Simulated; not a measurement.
Bi2Se3 (Paraguanajuatite):

```
CELL_PARAMETERS angstrom
2.07150 1.19598 9.54533
-2.07150 1.19598 9.54533
0.00000 -2.39196 9.54533
ATOMIC_POSITIONS crystal
Bi 0.59920 0.59920 0.59920
Bi 0.40080 0.40080 0.40080
Se 0.78830 0.78830 0.78830
Se 0.21170 0.21170 0.21170
Se 0.00000 0.00000 0.00000
```

Base run:

```yaml
Program: an electronic-structure code
Functional: PBEsol
Potentials_or_basis: all-electron LAPW, scalar-relativistic
Cutoff: 207 eV
Density_cutoff: 830 eV
Basis_error_allowed: 0.002 eV/atom
k_mesh: 8 × 8 × 8
Occupations: fermi-dirac, width 0.05 eV
Spin: no spin polarisation
```

Its results: band gap on the k mesh 0.14 eV, direct; pressure -0.3 GPa; largest force 0.155 eV/Å.

**Question.** After a change of settings the same cell gave: band gap on the k mesh 0.49 eV, direct; pressure 1.4 GPa; largest force 0.079 eV/Å. Which change was it?
A. functional from PBEsol to PBE; potentials or basis from all-electron LAPW, scalar-relativistic to all-electron LAPW, non-relativistic
B. functional from PBEsol to PBE; potentials or basis from all-electron LAPW, scalar-relativistic to all-electron PAW datasets made for the crystal
C. functional from PBEsol to r2SCAN
D. functional from PBEsol to LDA

**Answer.** C.

r2SCAN gives the wider gap, since meta-GGAs in the generalised Kohn-Sham scheme recover part of the derivative discontinuity.

Caveats: spin-orbit coupling is left out, which as a rule narrows the gap of such compounds by several tenths of an eV.

Not every run made on this cell is shown here.

Time and hardware: 12 timed runs behind this (inputs of 5 atoms) needed 11 to 67 s of wall time each (median 35 s), on 4 threads of various AMD EPYC, Arm Neoverse and Intel Xeon processors. For example: PBE single point (5 runs), 11 to 61 s each; PBE band structure, 47 s; r2SCAN band structure, 50 s; PBEsol band structure, 55 s; LDA band structure, 67 s. Each time covers all that its run computed. The hosts were shared with other jobs. The program was a development build.
